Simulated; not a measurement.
# Na6S2ClO8F (Sulphohalite): a single-point run

Aim: the field gradients at the nuclei of Na6S2ClO8F (Sulphohalite), from a sound single-point run.

Computed with an electronic-structure code (Kohn-Sham DFT, with the functional, basis and potentials that each input names (as first typed), unless a step's input says otherwise).

**1. The starting structure**

Symmetry: Fm-3m, No. 225, cubic system. The conventional cell has a = 10.080 Å, b = 10.080 Å, c = 10.080 Å, α = 90.00°, β = 90.00°, γ = 90.00°. Na (site symmetry 4mm) has 1 F at 2.28 Å and 4 O at 2.42 Å and 1 Cl at 2.76 Å as nearest neighbours. Around S (site symmetry -43m) lie 4 O at 1.50 Å. Cl (site symmetry m-3m) has 6 Na at 2.76 Å as nearest neighbours. O (site symmetry 3m) is surrounded by 1 S at 1.50 Å. Around F (site symmetry m-3m) lie 6 Na at 2.28 Å.

Structure file:

```cif
data_structure
_symmetry_space_group_name_H-M 'P 1'
_symmetry_Int_Tables_number 1
_cell_length_a 7.1276
_cell_length_b 7.1276
_cell_length_c 7.1276
_cell_angle_alpha 60.000
_cell_angle_beta 60.000
_cell_angle_gamma 60.000
_cell_volume 256.05
loop_
_atom_site_label
_atom_site_type_symbol
_atom_site_fract_x
_atom_site_fract_y
_atom_site_fract_z
_atom_site_occupancy
Na1 Na 0.77400 0.22600 0.22600 1
Na2 Na 0.22600 0.77400 0.22600 1
Na3 Na 0.22600 0.77400 0.77400 1
Na4 Na 0.77400 0.22600 0.77400 1
Na5 Na 0.22600 0.22600 0.77400 1
Na6 Na 0.77400 0.77400 0.22600 1
S1 S 0.25000 0.25000 0.25000 1
S2 S 0.75000 0.75000 0.75000 1
Cl1 Cl 0.50000 0.50000 0.50000 1
O1 O 0.16400 0.16400 0.16400 1
O2 O 0.49200 0.83600 0.83600 1
O3 O 0.16400 0.16400 0.50800 1
O4 O 0.83600 0.49200 0.83600 1
O5 O 0.50800 0.16400 0.16400 1
O6 O 0.83600 0.83600 0.83600 1
O7 O 0.16400 0.50800 0.16400 1
O8 O 0.83600 0.83600 0.49200 1
F1 F 0.00000 0.00000 0.00000 1
```

**2. The run**

input.yaml

```yaml
crystal:
  lattice:
    - [0.0, 5.04, 5.04]
    - [5.04, 0.0, 5.04]
    - [5.04, 5.04, 0.0]
  atoms:
    - { symbol: Na, position: [0.774, 0.226, 0.226] }
    - { symbol: Na, position: [0.226, 0.774, 0.226] }
    - { symbol: Na, position: [0.226, 0.774, 0.774] }
    - { symbol: Na, position: [0.774, 0.226, 0.774] }
    - { symbol: Na, position: [0.226, 0.226, 0.774] }
    - { symbol: Na, position: [0.774, 0.774, 0.226] }
    - { symbol: S, position: [0.25, 0.25, 0.25] }
    - { symbol: S, position: [0.75, 0.75, 0.75] }
    - { symbol: Cl, position: [0.5, 0.5, 0.5] }
    - { symbol: O, position: [0.164, 0.164, 0.164] }
    - { symbol: O, position: [0.492, 0.836, 0.836] }
    - { symbol: O, position: [0.164, 0.164, 0.508] }
    - { symbol: O, position: [0.836, 0.492, 0.836] }
    - { symbol: O, position: [0.508, 0.164, 0.164] }
    - { symbol: O, position: [0.836, 0.836, 0.836] }
    - { symbol: O, position: [0.164, 0.508, 0.164] }
    - { symbol: O, position: [0.836, 0.836, 0.492] }
    - { symbol: F, position: [0.0, 0.0, 0.0] }
kpoints:
  mp_grid: { grid: [4, 4, 4] }
scf:
  occupations: { method: fermi_dirac, width: 0.02 }
  max_iter: 100
hamiltonian:
  xc: pbe
  pseudopotentials: { kind: paw }
  hubbard: { sites: [{ species: Cl, l: p, u_eff: 40.0 }] }
output:
  forces: true
  stress: true
  populations: true
  efg:
    quadrupole_moments_barn: { Na: 0.104, S: -0.0694, Cl: -0.08112, O: -0.02558 }
    contact_densities: true
```

On the command line:

```console
> dft run input.yaml --threads 1 --pin off --max-ram 2560MiB --backend cpu --events-out ev --progress --plain --runs-dir out
```

What happens when this is run?

The run converged and reported no error. That alone doesn't make the input a sound one.

Look at the input: hamiltonian.hubbard.sites is [{species: Cl, l: p, u_eff: 40.0}]. The U is far outside the few eV that correlated shells need; it reshapes the shell's occupations.

To check: delete hamiltonian.hubbard.sites.

Of two timed runs behind this (inputs of 18 atoms), the shorter took 14 s of wall time and the longer 18 s, on one thread of Arm Neoverse V2. The hosts were shared, and the program was a development build.
